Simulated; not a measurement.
# PtRh (R-3m): further runs

The runs below take PtRh through single point, equation of state, with PBEsol.

Program: an electronic-structure code. These are calculated values, not measurements. Logs are shortened: lines on timing, memory, paths and dates and some standing lists are left out, and cuts for length are marked.

## 1. The crystal as given

The structure is trigonal, space group R-3m (No. 166). Conventional cell: a = 2.741 Å, b = 2.741 Å, c = 13.429 Å, α = 90.00°, β = 90.00°, γ = 120.00°. Around Pt (site symmetry -3m) lie 6 Pt at 2.74 Å and 6 Rh at 2.74 Å. Rh (site symmetry -3m) is surrounded by 6 Rh at 2.74 Å and 6 Pt at 2.74 Å.

The cell comes from a database or a generator and needn't be the stable form of this composition.

## 2. Single point, PBEsol, 13.68 Å³/atom (volume scaled by 0.94)

The input, input.yaml:

```yaml
crystal:
  lattice:
    - [1.3422883049, 0.7749705142, 4.3848625432]
    - [-1.3422883049, 0.7749705142, 4.3848625432]
    - [0.0, -1.5499410283, 4.3848625432]
  atoms:
    - { symbol: Pt, position: [0.0, 0.0, 0.0] }
    - { symbol: Rh, position: [0.5, 0.5, 0.5] }
kpoints:
  mp_grid: { grid: [11, 11, 11] }
scf:
  occupations: { method: fermi_dirac, width: 0.05 }
hamiltonian:
  xc: pbesol
  pseudopotentials: { kind: all_electron, lapw: { basis_error: 0.001 } }
output:
  forces: true
  stress: true
  eigenvalues: true
```

Potentials or basis: all-electron LAPW, scalar-relativistic.

Run with:

```console
> dft run input.yaml --threads 1 --pin off --max-ram 3072MiB --backend cpu --events-out ev --progress --plain --runs-dir out
```

What it wrote:

```text
Warning: RAYON_NUM_THREADS=1 ignored (pool sized by the plan → 1); use --threads N
LAPW: plane waves up to 8.750 Å⁻¹, error target 1.0e-3 eV per atom; small_component_spin mean_spin; Rh in spheres of 1.342 Å, 27 of its electrons in bands, Dirac shells []; Pt in spheres of 1.342 Å, 42 of its electrons in bands, Dirac shells [] (how accurate: hamiltonian.pseudopotentials.lapw.basis_error, Limitations)
Engine: dft, x86_64-unknown-linux-gnu
Pseudopotentials: kind: all_electron
Pseudopotential: Pt, LAPW, valence charge 42, lapw/all_electron/scalar/gaussian/Pt, Koelling and Harmon's equation, gaussian nucleus
Pseudopotential: Rh, LAPW, valence charge 27, lapw/all_electron/scalar/gaussian/Rh, Koelling and Harmon's equation, gaussian nucleus
Functional definition: PBEsol
  exchange = pbesol_x
  correlation = pbesol_c
Crystal: 2 atoms, lattice volume = 27.368 Å³
Basis set: ecut = 291.69263506976785 eV, 325 PW (Γ), FFT grids on a1−a3, a2−a3, a3, exchange–correlation at level 2
Bands: 42, of which v1, the nominal top of the filled ones, is band 35 counted from 1 (34 counted from 0)
Symmetry: 12 space group operations
Space group: R-3m (ITA 166), of the structure as read, at distance tolerance 3.0e-5 Å
k-points: 146 of 1331
Non-local potential: Pt, projectors of the file, none
Non-local potential: Rh, projectors of the file, none
Initial density: superposition of atomic densities (chi_scale 0.1, normalization cell)
Initial wavefunctions: plane waves of lowest kinetic energy (no species holds an atomic orbital)
Functional: x = pbesol(κ = 0.804, μ = 0.12345679012345678), c = pbesol(β = 0.046)
iter 1 solved again at ethr=2.13e-3 eV; its pass at ethr=1.00e-1 eV (dr2=1.47e0 eV) is discarded
SCF iter   1: F=—  HF=-630942.381685 eV  |F-HF|=—  |Δ(HF+E_count)|=         —  Δρ=5.14e-2  dr2=1.47e0  ethr=2.13e-3  ⟨swp⟩=2.0  Hψ=37848  notcnv=0
preconditioner: auto → Kerker (q_TF=auto, 3.183 Å⁻¹)  [metal: Δε(μ)=0.005 eV  Ē_g=13.386 eV  σ=0.050 eV  W_gap=0.02  n_scr=16 (ndim 8)  ℏωp=30.9 eV  f_vac=0.000  D(μ)=3.26/eV (n_scr^D=36)]
SCF iter   2: F=—  HF=-630941.609393 eV  |F-HF|=—  |Δ(HF+E_count)|=   7.72e-1  Δρ=3.46e-2  dr2=8.28e-1  ethr=2.13e-3  ⟨swp⟩=2.2  Hψ=17498  notcnv=0
SCF iter   3: F=—  HF=-630941.454075 eV  |F-HF|=—  |Δ(HF+E_count)|=   1.55e-1  Δρ=3.39e-2  dr2=1.05e0  ethr=1.20e-3  ⟨swp⟩=2.1  Hψ=17970  notcnv=0
SCF iter   4: F=—  HF=-630941.329460 eV  |F-HF|=—  |Δ(HF+E_count)|=   1.25e-1  Δρ=2.01e-2  dr2=3.67e-1  ethr=1.20e-3  ⟨swp⟩=2.0  Hψ=15922  notcnv=0
iter 5 solved again at ethr=4.38e-5 eV; its pass at ethr=5.32e-4 eV (dr2=3.02e-2 eV) is discarded
SCF iter   5: F=—  HF=-630941.279521 eV  |F-HF|=—  |Δ(HF+E_count)|=   4.99e-2  Δρ=6.17e-3  dr2=3.02e-2  ethr=4.38e-5  ⟨swp⟩=2.0  Hψ=30427  notcnv=0
SCF iter   6: F=—  HF=-630941.276915 eV  |F-HF|=—  |Δ(HF+E_count)|=         —  Δρ=2.97e-3  dr2=8.48e-3  ethr=4.38e-5  ⟨swp⟩=2.0  Hψ=17788  notcnv=0
the basis was enlarged: its passes take 373.2 KiB over the memory plan, 1 of 1 planned eigensolver slots
SCF iter   7: F=—  HF=-630941.276069 eV  |F-HF|=—  |Δ(HF+E_count)|=   8.46e-4  Δρ=9.23e-4  dr2=7.33e-4  ethr=1.23e-5  ⟨swp⟩=2.0  Hψ=17750  notcnv=0
SCF iter   8: F=—  HF=-630941.275987 eV  |F-HF|=—  |Δ(HF+E_count)|=   8.19e-5  Δρ=2.38e-4  dr2=6.01e-6  ethr=1.06e-6  ⟨swp⟩=2.0  Hψ=17845  notcnv=0
SCF iter   9: F=—  HF=-630941.275988 eV  |F-HF|=—  |Δ(HF+E_count)|=   1.02e-6  Δρ=1.04e-4  dr2=5.03e-6  ethr=8.70e-9  ⟨swp⟩=2.0  Hψ=17845  notcnv=0
SCF iter  10: F=—  HF=-630941.275988 eV  |F-HF|=—  |Δ(HF+E_count)|=   3.11e-7  Δρ=3.33e-5  dr2=5.42e-7  ethr=7.28e-9  ⟨swp⟩=2.0  Hψ=17845  notcnv=0
SCF iter  11: F=-630941.275988 eV  HF=-630941.275988 eV  |F-HF|=1.03e-7  |Δ(HF+E_count)|=   8.29e-8  Δρ=1.04e-5  dr2=5.76e-8  ethr=7.85e-10  ⟨swp⟩=2.0  Hψ=17845  notcnv=0
SCF 1 converged in 11 iterations: F = -630941.275988 eV  dr2 = 5.76e-8
the search or the solves at the SCF's close seem to have found levels that the self-consistency loop had missed (the run counts 1). By its estimate they hold under 1e-12 electrons; where the run keeps them, the occupations were computed again with them
SCF converged after 11 iterations
Free energy (F): -630941.275988 eV
Harris-Foulkes:  -630941.275988 eV  (|F-HF|=1.03e-7)
Internal energy: -630941.245556 eV  (E = F + TS)
E sigma→0 (E₀):  -630941.260772 eV
Entropy (-TS):   -0.030432 eV (-15.216 meV/atom)
Fermi energy:    28.553869 eV
--- Per-component energies (eV) ---
  E_band       = -6007.570287
  E_kinetic    = 704228.098069
  E_xc         = -13270.623880
  E_electrostatic = -1321898.719745  (all electrons and nuclei)
  E_smearing   = -0.030432  (= −TS)
  E_closure    = 0.000000  (closes the sum)
  E_atoms      = -630926.209813  (free atoms, spherical and without spin; not in F)
  Σ components = -630941.275988   (vs F -630941.275988, Δ=0.00e0)
  Basis errors (estimates in eV, not in F): energy 2.1e-4 per atom: plane waves 1.6e-4 (7.9e-5 summed), levels above the bands 1.8e-140, relativity 4.7e-8, radial functions 4.8e-5, core shells 3.3e-7; eigenvalues (radial functions only) 2.4e-6; not estimated: angular momenta, meshes, grids; target (lapw.basis_error) 1.0e-3; muffin-tin radii Rh 1.342 Å, Pt 1.342 Å
--- Forces (eV/Å), atoms counted from 1 ---
  atom   1  Pt     0.00000000     0.00000000     0.00000000
  atom   2  Rh    -0.00000000     0.00000000     0.00000000
  max |Σ_I F_I| component: 2.63e-31 eV/Å
--- Stress (GPa, compression-positive) ---
       13.938737       0.000000       0.000000
        0.000000      13.938737      -0.000000
        0.000000      -0.000000      13.434076
  P = ⅓ Tr σ = 13.7705 GPa (137.705 kbar)
--- Band table (eV; the first three rows and the last of 146) ---
  k-point 0: bands = ["-275.0949", "-275.0782", "-275.0782", "-275.0419", "-275.0419", "-268.3424", "-268.3424", "-268.3084", "-268.2919", "-268.2919", "-70.5278", "-50.1891", "-39.0536", "-39.0302", "-39.0302", "-39.0038", "-39.0038", "-39.0038", "-38.9968", "-24.7546", "-24.4538", "-24.4538", "-18.0888", "-17.7952", "-17.7952", "18.3800", "21.3430", "24.1921", "24.1921", "24.8404", "25.0429", "25.0429", "27.1126", "27.1126", "28.3497", "28.8864", "28.8864", "36.2362", "42.8828", "43.6244", "48.7509", "48.7509"]
  k-point 1: bands = ["-275.0949", "-275.0782", "-275.0782", "-275.0419", "-275.0419", "-268.3424", "-268.3424", "-268.3084", "-268.2919", "-268.2919", "-70.5250", "-50.1830", "-39.0535", "-39.0304", "-39.0302", "-39.0042", "-39.0038", "-39.0037", "-38.9966", "-24.7481", "-24.4955", "-24.4639", "-18.0843", "-17.8423", "-17.8065", "18.7144", "21.5911", "23.9945", "24.4234", "24.7917", "24.9902", "25.1794", "26.7859", "27.0849", "27.1710", "28.7717", "30.5758", "36.2019", "43.4186", "44.0847", "47.7360", "47.8360"]
  k-point 2: bands = ["-275.0949", "-275.0782", "-275.0782", "-275.0419", "-275.0419", "-268.3424", "-268.3424", "-268.3084", "-268.2919", "-268.2919", "-70.5175", "-50.1665", "-39.0531", "-39.0308", "-39.0303", "-39.0052", "-39.0039", "-39.0034", "-38.9960", "-24.7305", "-24.6067", "-24.4909", "-18.0723", "-17.9676", "-17.8365", "19.6335", "22.2180", "23.5798", "24.1965", "25.0382", "25.2490", "25.5408", "25.7436", "26.5873", "27.4099", "28.4749", "32.4726", "36.3727", "43.8531", "45.2426", "45.9611", "46.4469"]
  k-point 145: bands = ["-275.0949", "-275.0782", "-275.0782", "-275.0419", "-275.0419", "-268.3424", "-268.3424", "-268.3084", "-268.2919", "-268.2919", "-70.5250", "-50.1833", "-39.0535", "-39.0304", "-39.0302", "-39.0042", "-39.0038", "-39.0037", "-38.9966", "-24.7344", "-24.4958", "-24.4637", "-18.1091", "-17.8422", "-17.8070", "19.8459", "22.2089", "23.7633", "24.0617", "24.7335", "24.7806", "25.6553", "25.9432", "26.5673", "26.9199", "27.8285", "28.1479", "42.8153", "43.4083", "45.1760", "46.3296", "49.8768"]
```

It took 63 s on 1 thread of AMD EPYC 7R43 (Zen 3), shared host; peak memory 0.74 GiB.

Results:

```yaml
Free_energy: -630941.2760 eV
Pressure: 13.8 GPa
Band_gap_on_the_k_mesh: none (metal or under the smearing width)
```

## 3. Single point, PBEsol, 13.97 Å³/atom (volume scaled by 0.96)

input.yaml: that of step 2 with these lines changed.

```diff
@@ -2,5 +2,5 @@
   lattice:
-    - [1.3422883049, 0.7749705142, 4.3848625432]
-    - [-1.3422883049, 0.7749705142, 4.3848625432]
-    - [0.0, -1.5499410283, 4.3848625432]
+    - [1.3517413509, 0.7804282328, 4.4157428743]
+    - [-1.3517413509, 0.7804282328, 4.4157428743]
+    - [0.0, -1.5608564656, 4.4157428743]
   atoms:
```

Potentials or basis: all-electron LAPW, scalar-relativistic.

Run with:

```console
> dft run input.yaml --threads 1 --pin off --max-ram 3072MiB --backend cpu --events-out ev --progress --plain --runs-dir out
```

Run time: 50 s. Hardware: 1 thread of AMD EPYC 7R43 (Zen 3), shared host; peak memory 0.74 GiB.

The run converged. Its results:

```yaml
Free_energy: -630941.3127 eV
Pressure: 6.6 GPa
Band_gap_on_the_k_mesh: none (metal or under the smearing width)
```

## 4. Single point, PBEsol, 14.27 Å³/atom (volume scaled by 0.98)

input.yaml: that of step 3 with these lines changed.

```diff
@@ -2,5 +2,5 @@
   lattice:
-    - [1.3517413509, 0.7804282328, 4.4157428743]
-    - [-1.3517413509, 0.7804282328, 4.4157428743]
-    - [0.0, -1.5608564656, 4.4157428743]
+    - [1.3610639997, 0.7858106666, 4.4461972358]
+    - [-1.3610639997, 0.7858106666, 4.4461972358]
+    - [0.0, -1.5716213331, 4.4461972358]
   atoms:
```

Run with:

```console
> dft run input.yaml --threads 1 --pin off --max-ram 3072MiB --backend cpu --events-out ev --progress --plain --runs-dir out
```

Run time: 55 s. Hardware: 1 thread of AMD EPYC 7R43 (Zen 3), shared host; peak memory 0.74 GiB.

It converged, with:

```yaml
Free_energy: -630941.3247 eV
Pressure: 0.2 GPa
Band_gap_on_the_k_mesh: none (metal or under the smearing width)
```

## 5. Single point, PBEsol, 14.56 Å³/atom

input.yaml: that of step 4 with these lines changed.

```diff
@@ -2,5 +2,5 @@
   lattice:
-    - [1.3610639997, 0.7858106666, 4.4461972358]
-    - [-1.3610639997, 0.7858106666, 4.4461972358]
-    - [0.0, -1.5716213331, 4.4461972358]
+    - [1.370260657, 0.7911203592, 4.4762400203]
+    - [-1.370260657, 0.7911203592, 4.4762400203]
+    - [0.0, -1.5822407183, 4.4762400203]
   atoms:
```

Run with:

```console
> dft run input.yaml --threads 1 --pin off --max-ram 3072MiB --backend cpu --events-out ev --progress --plain --runs-dir out
```

Run time: 56 s. Hardware: 1 thread of AMD EPYC 7R43 (Zen 3), shared host; peak memory 0.74 GiB.

It converged, with:

* Free energy: -630941.3150 eV
* Pressure: -5.4 GPa
* Band gap on the k mesh: none (metal or under the smearing width)

## 6. Single point, PBEsol, 14.85 Å³/atom (volume scaled by 1.02)

input.yaml: that of step 5 with these lines changed.

```diff
@@ -2,5 +2,5 @@
   lattice:
-    - [1.370260657, 0.7911203592, 4.4762400203]
-    - [-1.370260657, 0.7911203592, 4.4762400203]
-    - [0.0, -1.5822407183, 4.4762400203]
+    - [1.3793354954, 0.7963597196, 4.5058848579]
+    - [-1.3793354954, 0.7963597196, 4.5058848579]
+    - [0.0, -1.592719439, 4.5058848579]
   atoms:
```

Potentials or basis: all-electron LAPW, scalar-relativistic.

Run with:

```console
> dft run input.yaml --threads 1 --pin off --max-ram 3072MiB --backend cpu --events-out ev --progress --plain --runs-dir out
```

It took 51 s on 1 thread of AMD EPYC 7R43 (Zen 3), shared host; peak memory 0.73 GiB.

It converged, with:

```yaml
Free_energy: -630941.2863 eV
Pressure: -10.3 GPa
Band_gap_on_the_k_mesh: none (metal or under the smearing width)
```

## 7. Single point, PBEsol, 15.14 Å³/atom (volume scaled by 1.04)

input.yaml: that of step 6 with these lines changed.

```diff
@@ -2,5 +2,5 @@
   lattice:
-    - [1.3793354954, 0.7963597196, 4.5058848579]
-    - [-1.3793354954, 0.7963597196, 4.5058848579]
-    - [0.0, -1.592719439, 4.5058848579]
+    - [1.3882924703, 0.8015310315, 4.5351446703]
+    - [-1.3882924703, 0.8015310315, 4.5351446703]
+    - [0.0, -1.6030620629, 4.5351446703]
   atoms:
```

Run with:

```console
> dft run input.yaml --threads 1 --pin off --max-ram 3072MiB --backend cpu --events-out ev --progress --plain --runs-dir out
```

Wall time 55 s (1 thread of AMD EPYC 7R43 (Zen 3), shared host); peak memory 0.74 GiB.

Results (log left out):

```yaml
Free_energy: -630941.2409 eV
Pressure: -14.6 GPa
Band_gap_on_the_k_mesh: none (metal or under the smearing width)
```

## 8. Single point, PBEsol, 15.43 Å³/atom (volume scaled by 1.06)

input.yaml: that of step 7 with these lines changed.

```diff
@@ -2,5 +2,5 @@
   lattice:
-    - [1.3882924703, 0.8015310315, 4.5351446703]
-    - [-1.3882924703, 0.8015310315, 4.5351446703]
-    - [0.0, -1.6030620629, 4.5351446703]
+    - [1.3971353359, 0.8066364623, 4.5640317209]
+    - [-1.3971353359, 0.8066364623, 4.5640317209]
+    - [0.0, -1.6132729245, 4.5640317209]
   atoms:
```

Run with:

```console
> dft run input.yaml --threads 1 --pin off --max-ram 3072MiB --backend cpu --events-out ev --progress --plain --runs-dir out
```

It took 56 s on 1 thread of AMD EPYC 7R43 (Zen 3), shared host; peak memory 0.74 GiB.

The run converged. Its results:

```yaml
Free_energy: -630941.1808 eV
Pressure: -18.4 GPa
Band_gap_on_the_k_mesh: none (metal or under the smearing width)
```

## 9. Equation of state, PBEsol

Potentials or basis: all-electron LAPW, scalar-relativistic.

No new run: the results of the series are fitted here.

What came out:

```
Equilibrium volume                        : 14.28 Å³/atom
Bulk modulus at fixed shape and positions : 291 GPa
Pressure derivative of the bulk modulus   : 5.3
```

Energy against volume, from the lowest point:
| volume (Å³/atom) | energy (meV/atom) |
| --- | --- |
| 13.684 | 24.35 |
| 13.975 | 6.02 |
| 14.266 | 0.00 |
| 14.557 | 4.82 |
| 14.848 | 19.17 |
| 15.140 | 41.89 |
| 15.431 | 71.96 |

Caveat: the cell was scaled at fixed shape and fractional positions, which overstates the stiffness of a crystal with free parameters, most of all of layers and chains.
